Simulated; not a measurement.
The system is TlBr.

```
Tl Br
1.0
     3.98000    0.00000    0.00000
     0.00000    3.98000    0.00000
     0.00000    0.00000    3.98000
Tl Br
1 1
Direct
  0.00000 0.00000 0.00000
  0.50000 0.50000 0.50000
```

| Property | Result |
| --- | --- |
| Program | unnamed code |
| Task | relaxation of cell and atoms |
| Functional | B3LYP |
| Potentials or basis | built-in PAW |
| Cutoff | 420 eV (not typed: the program's choice for these potentials) |
| k mesh | 4 × 4 × 4 |
| Occupations | fermi-dirac, width 0.05 eV |
| Spin | no spin polarisation |

At the start: volume 31.52 Å³/atom.

How do energy, volume and symmetry change on relaxing?

It ends after 5 steps and the volume is 35.67 Å³/atom (+13.2 %); space group Pm-3m (No. 221, to 0.05 Å).

Step by step:
```csv
step,energy change (eV),largest force (eV/Å),volume (Å³)
1,0.0000,0.0000,63.04
2,-0.0550,0.0000,67.72
3,-0.0651,0.0000,70.60
4,-0.0655,0.0000,71.34
5,-0.0678,0.0000,71.34
```

Final structure:
```
Tl Br
1.0
     4.14749    0.00000    0.00000
     0.00000    4.14749    0.00000
     0.00000    0.00000    4.14749
Tl Br
1 1
Direct
  0.00000 0.00000 0.00000
  0.50000 0.50000 0.50000
```

Caveat: the plane-wave basis is chosen anew once the cell has moved, so the energies of steps on either side of that aren't comparable; the volume moved by +13 % from the deposited cell, more than functionals usually miss; the PAW data sets come from PBE, with cores solved anew for the run's functional, which leaves a small shift of forces and pressure.

The B3LYP cell relaxation behind this (2 atoms in its input) needed 2.8 min (wall time) on 2 threads of Intel Xeon at 2.5 GHz (Skylake/Cascade Lake), with a peak memory of 0.95 GiB. The command was `dft run input.yaml --threads 2 --pin off --max-ram 5632MiB --backend cpu --events-out ev --progress --plain --runs-dir out`. The host was shared, and the program was a development build.
